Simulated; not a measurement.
# Varying the input for Fe

All trials start from this input:

```yaml
crystal:
  lattice:
    - [1.7000753688, -1.7262356591, 0.0]
    - [1.7000753688, 1.7262356591, 0.0]
    - [0.0, 0.0, 3.7097032485]
  atoms:
    - { symbol: Fe, position: [0.5, 0.5, 0.5], spin: -4.0 }
    - { symbol: Fe, position: [0.0, 0.0, 0.0], spin: 4.0 }
basis:
  ecutwfc: 420
kpoints:
  mp_grid: { grid: [6, 6, 4] }
hamiltonian:
  xc: pbe
scf:
  occupations: { method: gaussian, width: 0.1 }
  lower_state_search: "off"
output:
  forces: true
  stress: true
  eigenvalues: true
  populations: true
magnetization:
  spin_polarized: true
```

Command:

```bash
dft run input.yaml --threads 1 --pin off --max-ram 1331MiB --backend cpu --events-out ev --progress --plain --runs-dir out
```

The run converges in 16 SCF iterations on 39 irreducible k-points: pressure -0.48 GPa, no gap, cell moment 0.00 μB.

Settings here are deliberately varied, not converged. Each trial's input is given as a difference from the reference's; energies are extrapolated to zero smearing where there is one, and pressure is positive in compression. Charged cells sit in a uniform background, and their pressures hang on that convention.

Trial 1:

```diff
 crystal:
   atoms:
-    - { symbol: Fe, position: [0.5, 0.5, 0.5], spin: -4.0 }
-    - { symbol: Fe, position: [0.0, 0.0, 0.0], spin: 4.0 }
+    - { symbol: Fe, position: [0.5, 0.5, 0.5], spin: -1.82 }
+    - { symbol: Fe, position: [0.0, 0.0, 0.0], spin: 1.82 }
 kpoints:
-  mp_grid: { grid: [6, 6, 4] }
+  mp_grid: { grid: [2, 2, 2] }
 hamiltonian:
-  xc: pbe
+  xc: blyp
 scf:
+  mixing: { ndim: 2, globalisation: backtrack }
+  max_iter: 95
```

The run converges in 38 SCF iterations on 6 irreducible k-points: pressure 1.99 GPa, no gap, cell moment 0.00 μB. It warns that the state wasn't tested for a lower one.

Trial 2:

```diff
 crystal:
   atoms:
-    - { symbol: Fe, position: [0.5, 0.5, 0.5], spin: -4.0 }
-    - { symbol: Fe, position: [0.0, 0.0, 0.0], spin: 4.0 }
+    - { symbol: Fe, position: [0.898, 0.882, 1.021], spin: -1.82 }
+    - { symbol: Fe, position: [0.398, 0.382, 0.521], spin: 1.82 }
 kpoints:
-  mp_grid: { grid: [6, 6, 4] }
+  mp_grid: { grid: [2, 1, 4] }
+  gamma: true
 hamiltonian:
-  xc: pbe
+  xc: PBE96
+  dispersion: d3bj
 scf:
+  max_iter: 100
 output:
+  dos: { projected: true }
```

The program refuses the input:

```text
Error: YAML parse error: error: line 13 column 3: unknown field `gamma`, expected one of mp_grid, list, band_path, initial_grid, further_shifts
```

Next try, without the unknown key:

```diff
 kpoints:
-  gamma: true
```

The program refuses the input:

```text
Error: YAML parse error: error: line 14 column 7: hamiltonian.xc: unknown variant `PBE96`, expected one of `lda`, `lda-pw`, `pw92`, `pbe`, `pbesol`, `rpbe`, `revpbe`, `blyp`, `pbe0`, `revpbe0`, `b3lyp`, `b3lyp5`, `hse06`, `wpbeh`, `hiss`, `lc_wpbe`, `cam_b3lyp`, `hf`, `r2scan` …
```

Next try, with these keys changed back:

```diff
 hamiltonian:
-  xc: PBE96
+  xc: pbe
```

The run converges in 13 SCF iterations on 6 irreducible k-points: pressure 22.67 GPa, no gap, cell moment 0.00 μB. It warns that the mesh lowers the symmetry.

Trial 3 (volume scaled):

```diff
 crystal:
   lattice:
-    - [1.7000753688, -1.7262356591, 0.0]
-    - [1.7000753688, 1.7262356591, 0.0]
-    - [0.0, 0.0, 3.7097032485]
+    - [1.7914174314, -1.8189832681, 0.0]
+    - [1.7914174314, 1.8189832681, 0.0]
+    - [0.0, 0.0, 3.9090190862]
   atoms:
-    - { symbol: Fe, position: [0.5, 0.5, 0.5], spin: -4.0 }
-    - { symbol: Fe, position: [0.0, 0.0, 0.0], spin: 4.0 }
+    - { symbol: Fe, position: [0.5, 0.5, 0.5], spin: 2.0 }
+    - { symbol: Fe, position: [0.0, 0.0, 0.0], spin: 2.0 }
+total_charge: -0.5
 basis:
+  precision: f64
 kpoints:
-  mp_grid: { grid: [6, 6, 4] }
+  mp_grid: { grid: [3, 3, 2] }
 hamiltonian:
-  xc: pbe
+  xc: pbesol
+  dispersion: d3bjatm
```

The run converges in 12 SCF iterations on 8 irreducible k-points: pressure -32.80 GPa (with the neutralising background of the charged cell), no gap, cell moment 5.61 μB.

Trial 4:

```diff
 crystal:
   atoms:
-    - { symbol: Fe, position: [0.5, 0.5, 0.5], spin: -4.0 }
-    - { symbol: Fe, position: [0.0, 0.0, 0.0], spin: 4.0 }
+    - { symbol: Fe, position: [0.5, 0.5, 0.5] }
+    - { symbol: Fe, position: [0.0, 0.0, 0.0] }
 basis:
-  ecutwfc: 420
+  precision: f64
 kpoints:
-  mp_grid: { grid: [6, 6, 4] }
+  mp_grid: { kspacing: 1.0 }
 hamiltonian:
+  dispersion: d3bj
 scf:
-  occupations: { method: gaussian, width: 0.1 }
-  lower_state_search: "off"
+  occupations: { method: fermi_dirac, width: 0.026 }
+  n_extra_bands: 12
+  eigensolver: { mixed_precision: false }
+  max_iter: 84
 output:
-  populations: true
-magnetization:
-  spin_polarized: true
```

The run converges in 8 SCF iterations on 8 irreducible k-points: pressure -12.36 GPa, no gap.

Trial 5 (origin moved):

```diff
 crystal:
   atoms:
-    - { symbol: Fe, position: [0.5, 0.5, 0.5], spin: -4.0 }
-    - { symbol: Fe, position: [0.0, 0.0, 0.0], spin: 4.0 }
+    - { symbol: Fe, position: [0.637, 1.014, 0.521], spin: -1.82 }
+    - { symbol: Fe, position: [0.137, 0.514, 0.021], spin: 1.82 }
 basis:
-  ecutwfc: 420
+  ecutwfc: "16 Ry"
+  ecutrho_ratio: 4
+  precision: f64
 kpoints:
-  mp_grid: { grid: [6, 6, 4] }
+  mp_grid: { grid: [2, 2, 1] }
 scf:
+  mixing:
+    algorithm: anderson
+    beta: 0.55
+    preconditioner: kerker
+    globalisation: backtrack
+  initial_density: { chi_scale: 0, normalization: atom }
+  max_iter: 100
```

The run converges in 12 SCF iterations on 3 irreducible k-points: energy 9.22 eV per atom above the reference, pressure 21.64 GPa (unreliable at so low a cutoff), no gap, cell moment 0.00 μB. It warns that the cutoff lies under the recommended one, 420 eV for these potentials; that the state wasn't tested for a lower one.

Trial 6 (one atom moved):

```diff
 crystal:
   atoms:
-    - { symbol: Fe, position: [0.5, 0.5, 0.5], spin: -4.0 }
-    - { symbol: Fe, position: [0.0, 0.0, 0.0], spin: 4.0 }
+    - { symbol: Fe, position: [0.5, 0.5, 0.513478167], spin: -1.82 }
+    - { symbol: Fe, position: [0.0, 0.0, 0.0], spin: 1.82 }
 basis:
-  ecutwfc: 420
+  ecutwfc: 280
 kpoints:
-  mp_grid: { grid: [6, 6, 4] }
+  mp_grid: { grid: [2, 2, 1], shift: [0.5, 0.5, 0] }
 scf:
+  algorithm: direct_min
+  max_iter: 70
```

The run converges in 12 SCF iterations on 2 irreducible k-points: energy 967 meV per atom above the reference, pressure 22.94 GPa, largest force 0.480 eV/Å, cell moment 0.00 μB. It warns that the cutoff lies under the recommended one, 420 eV for these potentials; that the state wasn't tested for a lower one.

Wall times with 2 atoms in the input, where recorded: PBE+D3(BJ) single point (2 runs), 2 to 4.3 s each; PBE single point (3 runs), 2.7 to 13 s each; PBEsol+D3(BJ)+ATM single point, 4.2 s; BLYP single point, 8.5 s. They ran on one thread (processor not recorded). Each time covers all that its run computed. The program was a development build.
